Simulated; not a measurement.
# LaI2: properties at the relaxed cell

The task here is to estimate one member of a computed series from the others.

Computed with an electronic-structure code (DFT PBE+D3(BJ), scalar-relativistic, plane waves, PAW, unless a step's input says otherwise).

## Starting point

The structure is tetragonal, space group I4/mmm (No. 139). Conventional cell: a = 3.902 Å, b = 3.902 Å, c = 13.717 Å, α = 90.00°, β = 90.00°, γ = 90.00°. La (site symmetry 4/mmm) is surrounded by 8 I at 3.34 Å. I (site symmetry 4mm) is surrounded by 4 La at 3.34 Å.

Structure file:

```cif
data_structure
_symmetry_space_group_name_H-M 'P 1'
_symmetry_Int_Tables_number 1
_cell_length_a 7.3928
_cell_length_b 7.3928
_cell_length_c 7.3928
_cell_angle_alpha 149.394
_cell_angle_beta 149.394
_cell_angle_gamma 43.832
_cell_volume 104.44
loop_
_atom_site_label
_atom_site_type_symbol
_atom_site_fract_x
_atom_site_fract_y
_atom_site_fract_z
_atom_site_occupancy
La1 La 0.00000 0.00000 0.00000 1
I1 I 0.36274 0.36274 0.00000 1
I2 I 0.63726 0.63726 0.00000 1
```

This cell was relaxed beforehand with the same method: volume 34.81 Å³/atom, gap on the mesh none (metal).

Set-up of the first run:

File input.yaml:

```yaml
crystal:
  lattice:
    - [-1.9314389612, 1.9314389612, 6.789201581]
    - [1.9314389612, -1.9314389612, 6.789201581]
    - [1.9314389612, 1.9314389612, -6.789201581]
  atoms:
    - { symbol: La, position: [0.0, 0.0, 0.0] }
    - { symbol: I, position: [0.3627376222, 0.3627376222, 0.0] }
    - { symbol: I, position: [0.6372623778, 0.6372623778, 0.0] }
basis:
  ecutwfc: 420
kpoints:
  mp_grid: { grid: [16, 16, 16] }
hamiltonian:
  xc: pbe
  dispersion: d3bj
scf:
  occupations: { method: gaussian, width: 0.1 }
output:
  forces: true
  stress: true
  eigenvalues: true
relax:
  adjacent_minimum: "off"
  f_tol: 0.01
  max_steps: 30
  cell: { stress_tol: 0.1, fix: [volume] }
```

On the command line:

```
$ dft run input.yaml --threads 1 --pin off --max-ram 2560MiB --backend cpu --events-out ev --progress --plain --runs-dir out
```

Among the steps run: Volume × 0.97; Point at V/V0 = 1.03; Point at V/V0 = 0.94; The cell scaled to 1.06 of its volume; The cell scaled to 0.91 of its volume.

One of the session's tables, all rows but one given; the rest of the session is left out.

It belongs to the step «Fit of the equation of state». 

| volume (Å³/atom) | energy above the lowest point (meV/atom) | pressure (GPa) |
| --- | --- | --- |
| 31.680 | 26.4 | 3.06 |
| 32.725 | ? | ? |
| 33.769 | 2.5 | 0.80 |
| 34.813 | 0.0 | 0.00 |
| 35.858 | 2.0 | -0.59 |
| 36.902 | 7.1 | -0.99 |

Q: Estimate the row for volume (Å³/atom) = 32.725 from the others.

Worked estimate for «energy above the lowest point (meV/atom)». A straight line through the neighbours (31.680, 26.4) and (33.769, 2.5) gives 26.4 + (2.5 − 26.4) × (32.725 − 31.680) / (33.769 − 31.680) = 14.4; a parabola fitted to 3 rows on both sides gives 11.3.

As computed: energy above the lowest point (meV/atom): 10.8; pressure (GPa): 1.80. In «energy above the lowest point (meV/atom)» the line misses by +3.6 and the parabola by +0.5.

Caveats from the session: The final runs have no spin polarisation, so no magnetic state was tried and one may lie lower.

Wall times with 3 atoms in the input, where recorded: PBE+D3(BJ) fixed-volume relaxation (5 runs), 3.3 to 6.1 min each; PBE+D3(BJ) cell relaxation, 7.7 min. They ran on one thread of Intel Xeon Platinum 8488C (Sapphire Rapids). This isn't a like-for-like benchmark. The hosts were shared, so the times are rough. The program was a development build.
